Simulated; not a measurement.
# Stress against strain in BaO

```
CELL_PARAMETERS angstrom
0.00000 2.75000 2.75000
2.75000 0.00000 2.75000
2.75000 2.75000 0.00000
ATOMIC_POSITIONS crystal
Ba 0.00000 0.00000 0.00000
O 0.50000 0.50000 0.50000
```

Atom numbers follow the list: Ba1, O2.

The cell comes from COD entry 5910030, which wasn't checked; take it as a given geometry. It differs from other determinations.

Spin–orbit coupling is left out, though it moves levels of the heavy atoms by tenths of an eV or more.

Computed with an electronic-structure code, DFT, LDA, all-electron LAPW, scalar-relativistic.

Settings: a Γ-centred 8×8×8 k mesh, Fermi–Dirac smearing of 0.02 eV, basis error target 0.5 meV/atom, no spin polarisation.

The strain is applied along the Cartesian axes of the cell as listed (γ is the engineering shear, twice εxy = εyz = εzx). Fractional coordinates are held (clamped ions).

σ is the change of stress from the unstrained cell, whose pressure is -2.85 GPa (positive in compression); in σ tension is positive, so slopes are stress–strain coefficients at that pressure.

Only quantities that a quadratic follows smoothly over the whole series are listed; rougher ones are left out.

| γ | σxy (GPa) |
| --- | --- |
| -0.0300 | -0.98 |
| -0.0200 | -0.67 |
| -0.0100 | -0.35 |
| 0.0000 | 0.00 |
| 0.0100 | 0.37 |
| 0.0300 | 1.16 |

(1) Fit the series and read off the stiffness at zero strain.

(2) One run, at γ = 0.0200, is withheld. Predict its row.

Results:

(1) Least-squares fits y = p0 + p1 x + p2 x² to the rows give σxy (GPa): p1 = 35.7, p2 = 100. So C44 (clamped ions) = 36 GPa.

(2) The fits give 0.75; the run gave 0.75.

Timing: 7 timed runs behind this (inputs of 2 atoms) needed 6.6 to 11 s of wall time each (median 9.2 s), on one thread of Intel Xeon 6975P-C (Granite Rapids). Launch command: `dft run input.yaml --threads 1 --pin off --max-ram 3072MiB --backend cpu --events-out ev --progress --plain --runs-dir out`. The hosts were shared, so the times are rough. The program was a development build.
